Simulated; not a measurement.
InPt: the effect of strain

Crystal: InPt.

```xyz
2
Lattice="1.5824 0.9136 4.1555 -1.5824 0.9136 4.1555 0.0000 -1.8272 4.1555" Properties=species:S:1:pos:R:3 pbc="T T T"
Pt    0.0000    0.0000    0.0000
In    0.0000    0.0000    6.2332
```

The cell comes from a database or a generator and needn't be the stable form of this composition.

The cell isn't the ideal one: strained by -4 %.

Alike in all runs:

* Program: an electronic-structure code
* Task: relaxation of the atoms
* Functional: PBE
* Potentials or basis: built-in PAW
* Cutoff: 420 eV (not typed: the program's choice for these potentials)
* k mesh: 10 × 10 × 10
* Occupations: fermi-dirac, width 0.05 eV
* Spin: no spin polarisation

Each run relaxes the cell or the atoms first.

Q: One run gave: pressure 3.0 GPa. Which strain did it use?
A. 0.04
B. -0.04
C. -0.02

A: C.

```tsv
strain	pressure (GPa)
-0.04	7.1
-0.02	3.0
0.04	-5.7
```

Caveats: the relaxation stopped at its first step, so nothing moved; the thresholds are loose for stress.

Timing: 3 timed runs behind this (PBE relaxation; inputs of 2 atoms) took 3.1 to 3.8 s of wall time each, on 2 threads of Arm Neoverse V1 or Intel Xeon Platinum 8175M (Skylake/Cascade Lake). The hosts were shared with other jobs. The program was a development build.
